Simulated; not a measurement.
Here is a calculation.

Contents of input.yaml:

```yaml
crystal:
  lattice:
    - [2.83, 0.0, 0.0]
    - [0.0, 2.83, 0.0]
    - [0.0, 0.0, 3.66]
  atoms:
    - { symbol: Pt, position: [0.5, 0.5, 0.5] }
    - { symbol: Mn, position: [0.0, 0.0, 0.0], spin: 4.0, spin_axis: [1.0, 0.0, 0.0] }
kpoints:
  mp_grid: { grid: [7, 7, 5] }
  band_path:
    path:
      - [0.0, 0.0, 0.0]
      - [0.0, 0.5, 0.0]
      - [0.5, 0.5, 0.0]
      - [0.0, 0.0, 0.0]
      - [0.0, 0.0, 0.5]
      - [0.0, 0.5, 0.5]
      - [0.5, 0.5, 0.5]
      - [0.0, 0.0, 0.5]
    npoints: 6
scf:
  occupations: { method: fermi_dirac, width: 0.05 }
hamiltonian:
  xc: pbesol
  pseudopotentials: { kind: all_electron, lapw: { basis_error: 0.001 } }
magnetization:
  noncollinear: true
  spin_orbit: true
output:
  forces: true
  stress: true
  eigenvalues: true
```

Potentials or basis: all-electron LAPW, relativistic spinors.

Run with:

```sh
$ dft run input.yaml --threads 2 --pin off --max-ram 6144MiB --backend cpu --events-out ev --progress --plain --runs-dir out
```

**Question.** Predict the pressure.

**Answer.** -5.2 GPa.

**Question.** Predict the absolute moment.

**Answer.** 4.16 μB per cell.

**Question.** Predict the net moment.

**Answer.** 4.07 μB per cell.

Stress tensor (GPa, compression positive):
```
-3.33  0.00  0.00
 0.00 -3.53  0.00
 0.00  0.00 -8.67
```

Caveat: the magnetic state may not be the lowest.

Cost: the PBEsol band structure with spin-orbit coupling behind this (2 atoms in its input) took 2.6 min on 2 threads of Arm Neoverse V1, with a peak memory of 0.88 GiB. The host was shared, and the program was a development build.
